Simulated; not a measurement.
# NaBi (P4/mmm): convergence with wavefunction cutoff

Aim: find how far wavefunction cutoff must go before the results for NaBi settle, at PBE. This setting moves, with any that are tied to it; all else stays.

Program: an electronic-structure code. These are calculated values, not measurements. Logs are shortened: lines on timing, memory, paths and dates and some standing lists are left out, and cuts for length are marked.

## 1. The structure

The structure is tetragonal, space group P4/mmm (No. 123). The conventional cell has a = 3.405 Å, b = 3.405 Å, c = 4.867 Å, α = 90.00°, β = 90.00°, γ = 90.00°. Around Bi (site symmetry 4/mmm) lie 4 Bi at 3.41 Å and 8 Na at 3.42 Å. Na (site symmetry 4/mmm) is surrounded by 4 Na at 3.41 Å and 8 Bi at 3.42 Å.

The cell is a database's computed one.

## 2. With wavefunction cutoff 200 eV

Input file input.yaml:

```yaml
crystal:
  lattice:
    - [3.40520362, 0.0, 0.0]
    - [0.0, 3.40520362, 0.0]
    - [0.0, 0.0, 4.86713862]
  atoms:
    - { symbol: Bi, position: [0.0, 0.0, 0.0] }
    - { symbol: Na, position: [0.5, 0.5, 0.5] }
hamiltonian:
  xc: pbe
  pseudopotentials: { kind: paw_fr }
magnetization:
  noncollinear: true
  spin_orbit: true
kpoints:
  mp_grid: { grid: [7, 7, 5] }
scf:
  occupations: { method: gaussian, width: 0.1 }
output:
  forces: true
  stress: true
  eigenvalues: true
basis:
  ecutwfc: "200 eV"
```

Potentials or basis: built-in PAW.

Launch:

```bash
dft run input.yaml --threads 2 --pin off --max-ram 5632MiB --backend cpu --events-out ev --progress --plain --runs-dir out
```

The log of the run:

```text
Warning: basis.ecutwfc = 200 eV is below the records' recommended 420 eV, and the density's cutoff is lower with it unless basis.ecutrho_ratio is high enough to keep the records' density cutoff: compare with a run at a higher cutoff
Warning: RAYON_NUM_THREADS=2 ignored (pool sized by the plan → 2); use --threads N
Engine: dft, x86_64-unknown-linux-gnu
Pseudopotentials: kind: paw_fr
Pseudopotential: Bi, paw_fr, valence charge 15, recommended cutoff 420 eV (normal), Bi.paw#standard-fr
Pseudopotential: Na, paw_fr, valence charge 9, recommended cutoff 420 eV (normal), Na.paw#standard-fr
Functional definition: PBE
  parameter kappa = 0.804
  parameter beta = 0.06672455060314922
  exchange = pbe_x(kappa = kappa, mu = beta*pi^2/3)
  correlation = pbe_c(beta = beta)
non-collinear run that drives no moment, with spin-orbit: no starting moment large enough to seed its density (crystal.atoms[].spin), no starting occupations that ask for one, no magnetisation constraint and no magnetic field, so the semilocal B_xc is pinned to zero
Crystal: 2 atoms, lattice volume = 56.436 Å³
Basis set: ecut = 200 eV, 359 PW (Γ), exchange–correlation on 32×32×48 points (8 copies of the dense FFT grid, shifted against one another)
Bands: 32, of which v1, the nominal top of the filled ones, is band 24 counted from 1 (23 counted from 0)
Symmetry: 16 space group operations + 16 with time reversal
Magnetic group: BNS 123.340 (UNI 1000), of the structure as read, at distance tolerance 3.8e-5 Å
k-points: 30 of 245
Projection manifold: j_resolved (fully-relativistic pseudo-atomic orbitals)
Non-local potential: Bi, projectors of the file, l = 0: 2, l = 1: 4, l = 2: 4, l = 3: 4
Non-local potential: Na, projectors of the file, l = 0: 3, l = 1: 4, l = 2: 2
PAW form: soft (Blöchl's): semilocal exchange-correlation on the pseudo side does not see the compensation charge
PAW one-centre angular grid: Bi, 590 points (default); XC on 96 Gauss nodes
PAW one-centre angular grid: Na, 110 points (default); XC on 185 of its mesh's 2595 points in the sphere
Initial density: superposition of atomic densities (chi_scale 0.1, normalization cell, long waves kept (reshape's long-wave potential 0.00 eV rms))
Initial wavefunctions: pseudopotential atomic-orbital guess
Functional: x = pbe(κ = 0.804, μ = 0.2195149727645171), c = pbe(β = 0.06672455060314922)
SCF iter   1: F=—  HF=-13914.599375 eV  |F-HF|=—  |Δ(HF+E_count)|=         —  Δρ=6.03e-2  dr2=2.26e0  dr2_m=0.00e0 (ungated)  ethr=3.10e-3  |M|=0.00e0 ∫|m|=0.00e0 μB  |m|>n=0.0e0 m-floor=0.0e0 τ_xc=0.0e0  β_m=0.30  ⟨swp⟩=8.9  Hψ=2552  notcnv=0  defer=6
preconditioner: auto → none  [insulator: Δε(μ)=0.121 eV  Ē_g=8.900 eV  σ=0.100 eV  W_gap=0.56  n_scr=14 (ndim 8)  ℏωp=12.1 eV  f_vac=0.000  D(μ)=1.24/eV (n_scr^D=6)  ε∞_Penn≈2.9]
SCF iter   2: F=—  HF=-13913.719742 eV  |F-HF|=—  |Δ(HF+E_count)|=   8.80e-1  Δρ=3.10e-2  dr2=3.64e-1  dr2_m=0.00e0 (ungated)  ethr=3.10e-3  |M|=0.00e0 ∫|m|=0.00e0 μB  |m|>n=0.0e0 m-floor=0.0e0 τ_xc=0.0e0  β_m=0.40  ⟨swp⟩=2.5  Hψ=928  notcnv=0  defer=98
preconditioner: auto → Kerker (q_TF=auto, 2.366 Å⁻¹)  [metal: Δε(μ)=0.022 eV  Ē_g=9.211 eV  σ=0.100 eV  W_gap=0.12  n_scr=14 (ndim 8)  ℏωp=12.1 eV  f_vac=0.000  D(μ)=1.46/eV (n_scr^D=6)]
spin=Noncollinear: Kerker preconditioning applied to the charge; magnetization (m_x, m_y, m_z) channels mix plain (no charge-response kernel on spin).
SCF iter   3: F=—  HF=-13913.569363 eV  |F-HF|=—  |Δ(HF+E_count)|=   1.50e-1  Δρ=1.10e-2  dr2=5.15e-2  dr2_m=0.00e0 (ungated)  ethr=1.52e-3  |M|=0.00e0 ∫|m|=0.00e0 μB  |m|>n=0.0e0 m-floor=0.0e0 τ_xc=0.0e0  β_m=0.70  ⟨swp⟩=2.2  Hψ=750  notcnv=0  defer=98
SCF iter   4: F=—  HF=-13913.556719 eV  |F-HF|=—  |Δ(HF+E_count)|=   1.26e-2  Δρ=1.98e-3  dr2=3.94e-3  dr2_m=0.00e0 (ungated)  ethr=2.15e-4  |M|=0.00e0 ∫|m|=0.00e0 μB  |m|>n=0.0e0 m-floor=0.0e0 τ_xc=0.0e0  β_m=0.74  ⟨swp⟩=2.0  Hψ=610  notcnv=0  defer=96
SCF iter   5: F=—  HF=-13913.556391 eV  |F-HF|=—  |Δ(HF+E_count)|=   3.29e-4  Δρ=7.36e-4  dr2=4.68e-4  dr2_m=0.00e0 (ungated)  ethr=1.64e-5  |M|=0.00e0 ∫|m|=0.00e0 μB  |m|>n=0.0e0 m-floor=0.0e0 τ_xc=0.0e0  β_m=0.87  ⟨swp⟩=2.0  Hψ=499  notcnv=0  defer=96
SCF iter   6: F=—  HF=-13913.556521 eV  |F-HF|=—  |Δ(HF+E_count)|=   1.31e-4  Δρ=1.60e-4  dr2=2.59e-5  dr2_m=0.00e0 (ungated)  ethr=1.95e-6  |M|=0.00e0 ∫|m|=0.00e0 μB  |m|>n=0.0e0 m-floor=0.0e0 τ_xc=0.0e0  β_m=0.94  ⟨swp⟩=2.0  Hψ=517  notcnv=0  defer=96
SCF iter   7: F=—  HF=-13913.556518 eV  |F-HF|=—  |Δ(HF+E_count)|=   3.36e-6  Δρ=4.43e-5  dr2=1.88e-6  dr2_m=0.00e0 (ungated)  ethr=1.08e-7  |M|=0.00e0 ∫|m|=0.00e0 μB  |m|>n=0.0e0 m-floor=0.0e0 τ_xc=0.0e0  β_m=0.97  ⟨swp⟩=2.0  Hψ=546  notcnv=0  defer=96
SCF iter   8: F=—  HF=-13913.556518 eV  |F-HF|=—  |Δ(HF+E_count)|=   3.46e-7  Δρ=1.35e-5  dr2=1.10e-7  dr2_m=0.00e0 (ungated)  ethr=7.85e-9  |M|=0.00e0 ∫|m|=0.00e0 μB  |m|>n=0.0e0 m-floor=0.0e0 τ_xc=0.0e0  β_m=0.98  ⟨swp⟩=2.0  Hψ=498  notcnv=0  defer=96
SCF iter   9: F=-13913.556518 eV  HF=-13913.556518 eV  |F-HF|=5.52e-9  |Δ(HF+E_count)|=   6.18e-8  Δρ=3.82e-6  dr2=1.60e-8  dr2_m=0.00e0 (ungated)  ethr=4.17e-10  |M|=0.00e0 ∫|m|=0.00e0 μB  |m|>n=0.0e0 m-floor=0.0e0 τ_xc=0.0e0  ⟨swp⟩=9.3  Hψ=1960  notcnv=0
SCF 1 converged in 9 iterations: F = -13913.556518 eV  dr2 = 1.60e-8
SCF converged after 9 iterations
Magnetization: |M| = 0.0000 μB,  M = (+0.0000, +0.0000, +0.0000) μB
Absolute magnetization: 0.0000 μB (∫|m|)
  site 0: m = (+0.0000, +0.0000, +0.0000) μB, |m| = 0.0000 μB  (R = 1.40 Å)
  site 1: m = (+0.0000, +0.0000, +0.0000) μB, |m| = 0.0000 μB  (R = 1.40 Å)
Free energy (F): -13913.556518 eV
Harris-Foulkes:  -13913.556518 eV  (|F-HF|=5.52e-9)
Internal energy: -13913.551851 eV  (E = F + TS)
E sigma→0 (E₀):  -13913.554185 eV
Entropy (-TS):   -0.004667 eV (-2.334 meV/atom)
Fermi energy:    7.918678 eV
--- Per-component energies (eV) ---
  E_band       = -328.781469
  E_kinetic    = 468.148290
  E_local      = -2751.579980  (includes V_loc(G=0)·N_el)
  E_nonlocal   = 627.951893
  E_hartree    = 926.263330
  E_xc         = -199.388893
  E_vxc        = -205.559277  (∫ρ·V_xc dr)
  E_paw        = -10957.842115  (= ΣΔE_a)
  E_vpaw       = -320.260412  (= ΣTr[D̂ρ^β])
  E_aug_tail   = -0.009626  (compensation charges beyond the density's cutoff)
  E_ewald      = -2027.094751
  E_smearing   = -0.004667  (= −TS)
  E_closure    = 0.000000  (closes the sum)
  Σ components = -13913.556518   (vs F -13913.556518, Δ=0.00e0)
--- Forces (eV/Å), atoms counted from 1 ---
  atom   1  Bi    -0.00000000     0.00000000     0.00000000
  atom   2  Na     0.00000000    -0.00000000    -0.00000000
  max |Σ_I F_I| component: 7.10e-29 eV/Å
--- Stress (GPa, compression-positive) ---
        2.346899       0.000000       0.000000
        0.000000       2.346899       0.000000
        0.000000       0.000000       1.467750
  P = ⅓ Tr σ = 2.0538 GPa (20.538 kbar)
--- Band table (eV; the first three rows and the last of 30) ---
  k-point 0: bands = ["-46.0253", "-46.0253", "-17.7351", "-17.7351", "-17.5506", "-17.5506", "-17.5496", "-17.5496", "-16.7476", "-16.7476", "-16.6583", "-16.6583", "-13.7540", "-13.7540", "-13.6283", "-13.6283", "-13.5951", "-13.5951", "-4.1986", "-4.1986", "5.6585", "5.6585", "8.1226", "8.1226", "10.1335", "10.1335", "11.7251", "11.7251", "13.9234", "13.9234", "14.5331", "14.5331"]
  k-point 1: bands = ["-46.0303", "-46.0303", "-17.7790", "-17.7790", "-17.6047", "-17.6047", "-17.5719", "-17.5719", "-16.7892", "-16.7892", "-16.7709", "-16.7709", "-13.8075", "-13.8075", "-13.7227", "-13.7227", "-13.6648", "-13.6648", "-4.1388", "-4.1388", "4.6029", "4.6029", "9.4433", "9.4433", "10.5416", "10.5416", "11.7987", "11.7987", "14.0653", "14.0653", "14.7410", "14.7410"]
  k-point 2: bands = ["-46.0203", "-46.0203", "-17.7443", "-17.7443", "-17.5689", "-17.5689", "-17.5026", "-17.5026", "-16.6750", "-16.6750", "-16.6195", "-16.6195", "-13.6604", "-13.6604", "-13.6418", "-13.6418", "-13.5563", "-13.5563", "-4.0322", "-4.0322", "3.6509", "3.6509", "9.9929", "9.9929", "11.9779", "11.9779", "12.9932", "12.9932", "14.3565", "14.3565", "15.3614", "15.3614"]
  k-point 29: bands = ["-46.0234", "-46.0234", "-17.8185", "-17.8185", "-17.6669", "-17.6669", "-17.5393", "-17.5393", "-16.8535", "-16.8535", "-16.6456", "-16.6456", "-13.8450", "-13.8450", "-13.6638", "-13.6638", "-13.5821", "-13.5821", "-1.2986", "-1.2986", "4.8374", "4.8374", "6.2572", "6.2572", "7.6711", "7.6711", "11.1571", "11.1571", "11.4422", "11.4422", "11.5269", "11.5269"]
```

It took 4 s on 2 threads of Intel Xeon at 2.50GHz (Skylake/Cascade Lake), shared host; peak memory 0.4 GiB.

Results:

| Item | Value |
| --- | --- |
| Free energy | -13913.5565 eV |
| Pressure | 2.1 GPa |
| Band gap on the k mesh | none (metal or under the smearing width) |

## 3. With wavefunction cutoff 250 eV

Changes to input.yaml since step 2:

```diff
@@ -23,2 +23,2 @@
 basis:
-  ecutwfc: "200 eV"
+  ecutwfc: "250 eV"
```

Potentials or basis: built-in PAW.

Launch:

```bash
dft run input.yaml --threads 2 --pin off --max-ram 5632MiB --backend cpu --events-out ev --progress --plain --runs-dir out
```

Run time: 5.4 s. Hardware: 2 threads of Intel Xeon at 2.50GHz (Skylake/Cascade Lake), shared host; peak memory 0.41 GiB.

Results:

| Property | Result |
| --- | --- |
| Free energy | -13923.9905 eV |
| Pressure | 1.1 GPa |
| Band gap on the k mesh | none (metal or under the smearing width) |

## 4. With wavefunction cutoff 300 eV

Changes to input.yaml since step 3:

```diff
@@ -23,2 +23,2 @@
 basis:
-  ecutwfc: "250 eV"
+  ecutwfc: "300 eV"
```

Launch:

```bash
dft run input.yaml --threads 2 --pin off --max-ram 5632MiB --backend cpu --events-out ev --progress --plain --runs-dir out
```

It took 6.3 s on 2 threads of Intel Xeon at 2.50GHz (Skylake/Cascade Lake), shared host; peak memory 0.43 GiB.

Results:

* Free energy: -13925.3652 eV
* Pressure: 1.4 GPa
* Band gap on the k mesh: none (metal or under the smearing width)

## 5. With wavefunction cutoff 350 eV

Changes to input.yaml since step 4:

```diff
@@ -23,2 +23,2 @@
 basis:
-  ecutwfc: "300 eV"
+  ecutwfc: "350 eV"
```

Launch:

```bash
dft run input.yaml --threads 2 --pin off --max-ram 5632MiB --backend cpu --events-out ev --progress --plain --runs-dir out
```

Wall time 7 s (2 threads of Intel Xeon at 2.50GHz (Skylake/Cascade Lake), shared host); peak memory 0.45 GiB.

Results:

- Free energy: -13925.4971 eV
- Pressure: 1.3 GPa
- Band gap on the k mesh: none (metal or under the smearing width)

## 6. With wavefunction cutoff 400 eV

Changes to input.yaml since step 5:

```diff
@@ -23,2 +23,2 @@
 basis:
-  ecutwfc: "350 eV"
+  ecutwfc: "400 eV"
```

Potentials or basis: built-in PAW.

Launch:

```bash
dft run input.yaml --threads 2 --pin off --max-ram 5632MiB --backend cpu --events-out ev --progress --plain --runs-dir out
```

Wall time 7.4 s (2 threads of Intel Xeon at 2.50GHz (Skylake/Cascade Lake), shared host); peak memory 0.47 GiB.

Results (log left out):

- Free energy: -13925.5030 eV
- Pressure: 1.3 GPa
- Band gap on the k mesh: none (metal or under the smearing width)

## 7. With wavefunction cutoff 450 eV

Changes to input.yaml since step 6:

```diff
@@ -23,2 +23,2 @@
 basis:
-  ecutwfc: "400 eV"
+  ecutwfc: "450 eV"
```

Launch:

```bash
dft run input.yaml --threads 2 --pin off --max-ram 5632MiB --backend cpu --events-out ev --progress --plain --runs-dir out
```

It took 9 s on 2 threads of Intel Xeon at 2.50GHz (Skylake/Cascade Lake), shared host; peak memory 0.49 GiB.

Results (log left out):

```yaml
Free_energy: -13925.5042 eV
Pressure: 1.3 GPa
Band_gap_on_the_k_mesh: none (metal or under the smearing width)
```

## 8. With wavefunction cutoff 500 eV

Changes to input.yaml since step 7:

```diff
@@ -23,2 +23,2 @@
 basis:
-  ecutwfc: "450 eV"
+  ecutwfc: "500 eV"
```

Launch:

```bash
dft run input.yaml --threads 2 --pin off --max-ram 5632MiB --backend cpu --events-out ev --progress --plain --runs-dir out
```

Wall time 11 s (2 threads of Intel Xeon at 2.50GHz (Skylake/Cascade Lake), shared host); peak memory 0.51 GiB.

It converged, with:

```yaml
Free_energy: -13925.5051 eV
Pressure: 1.3 GPa
Band_gap_on_the_k_mesh: none (metal or under the smearing width)
```

## 9. With wavefunction cutoff 600 eV

Changes to input.yaml since step 8:

```diff
@@ -23,2 +23,2 @@
 basis:
-  ecutwfc: "500 eV"
+  ecutwfc: "600 eV"
```

Potentials or basis: built-in PAW.

Launch:

```bash
dft run input.yaml --threads 2 --pin off --max-ram 5632MiB --backend cpu --events-out ev --progress --plain --runs-dir out
```

Wall time 13 s (2 threads of Intel Xeon at 2.50GHz (Skylake/Cascade Lake), shared host); peak memory 0.56 GiB.

Results (log left out):

- Free energy: -13925.5054 eV
- Pressure: 1.3 GPa
- Band gap on the k mesh: none (metal or under the smearing width)

## 10. With wavefunction cutoff 800 eV

Changes to input.yaml since step 9:

```diff
@@ -23,2 +23,2 @@
 basis:
-  ecutwfc: "600 eV"
+  ecutwfc: "800 eV"
```

Launch:

```bash
dft run input.yaml --threads 2 --pin off --max-ram 5632MiB --backend cpu --events-out ev --progress --plain --runs-dir out
```

It took 17 s on 2 threads of Intel Xeon at 2.50GHz (Skylake/Cascade Lake), shared host; peak memory 0.66 GiB.

Results (log left out):

```
Free energy            : -13925.5056 eV
Pressure               : 1.3 GPa
Band gap on the k mesh : none (metal or under the smearing width)
```

## 11. Result

```csv
wavefunction cutoff,"energy less the tightest run, at zero smearing (meV/atom)",pressure (GPa),SCF cycles,CPU time (s),peak memory (GiB)
200 eV,5974.68,2.05,9,6.7,0.4
250 eV,757.57,1.13,9,9.1,0.41
300 eV,70.19,1.37,9,10,0.43
350 eV,4.23,1.29,9,12,0.45
400 eV,1.31,1.30,9,13,0.47
450 eV,0.71,1.30,9,16,0.49
500 eV,0.23,1.30,9,19,0.51
600 eV,0.06,1.30,9,24,0.56
800 eV,0.00,1.30,9,32,0.66
```

Against the tightest run, the energy stays within 1 meV/atom from 450 eV on; the pressure stays within 0.1 GPa from 300 eV on. The tightest run that finished is the yardstick and may itself not be fully converged.
